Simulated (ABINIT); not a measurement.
Runs of ABINIT 10.8.3 (patched build) on YSb. The structure is cubic, space group Fm-3m (No. 225). The conventional cell has a = 6.190 Å, b = 6.190 Å, c = 6.190 Å, α = 90.00°, β = 90.00°, γ = 90.00°. Sb (site symmetry m-3m) has 6 Y at 3.10 Å as nearest neighbours. Y (site symmetry m-3m) is surrounded by 6 Sb at 3.10 Å. 

| task | potentials or basis | cell | k mesh | cutoff (eV) | bands in the sums | broadening (eV) | scissor shift (eV) | tensor components | electron-positron correlation | gap on the mesh (eV) | pressure (GPa) |
| --- | --- | --- | --- | --- | --- | --- | --- | --- | --- | --- | --- |
| optical spectrum | PseudoDojo NC SR PBEsol v0.4.1 standard | as given | 6 × 6 × 6, with 4 shifts | 980 | 21 | 0.15 | 0 | [11] | - | - | -2.9 |
| positron lifetime | JTH PAW PBE v2.0 | as given | 6 × 6 × 6 | 354 | - | - | - | - | Sterne-Kaiser GGA | none | - |
| single point | PseudoDojo NC SR PBEsol v0.4.1 standard | cell relaxed | 6 × 6 × 6 | 1088 | - | - | - | - | - | none | -0.1 |
| single point | JTH PAW PBE v2.0 sp | as given | 6 × 6 × 6 | 327 | - | - | - | - | - | none | - |
| single point | PseudoDojo NC SR PBEsol v0.4.1 standard | as given | 6 × 6 × 6 | 980 | - | - | - | - | - | none | -2.9 |
| relaxation of cell and atoms | PseudoDojo NC SR PBEsol v0.4.1 standard | relaxed | 6 × 6 × 6 | 1088 | - | - | - | - | - | none | 0.0 |
| single point | PseudoDojo NC SR PBEsol v0.4.1 standard | as given | 6 × 6 × 6 | 1088 | - | - | - | - | - | none | (a) |
| single point | JTH PAW PBE v2.0 sp | cell squeezed | 6 × 6 × 6 | 327 | - | - | - | - | - | none | - |

Alike in all rows: level PBEsol; no spin polarisation; smearing fermi-dirac 0.05 eV.

Task: Estimate the missing entries.

Result: (a) -2.2.

Caveats: the PAW data sets were made with another functional, which shifts forces and pressure a little (some runs); this set keeps more shells in the core, which shifts pressures and gaps (some runs); the intraband (Drude) term is left out (some runs); spectra need much finer meshes, so this one isn't converged (some runs); independent-particle spectra lack excitons (some runs); the PAW basis is incomplete for the positron (some runs).

A k mesh can miss the band edges, and the runs leave out spin-orbit coupling on Sb, Y.

A gap of «none» marks a metal or a gap under the smearing width.

The runs don't all hold the same shells in valence.

Time and hardware: 8 timed runs behind this (inputs of 2 atoms) took 11 s to 3.4 min of wall time each (median 28 s), on 1 to 4 threads or MPI ranks of various AMD EPYC, Arm Neoverse and Intel Xeon processors. Of these: PBEsol single point (5 runs), 11 to 30 s each on 1 to 4 threads or MPI ranks; PBEsol cell relaxation, 1.8 min on 4 MPI ranks. Each time covers all that its run computed. The hosts were shared, so the times are rough.
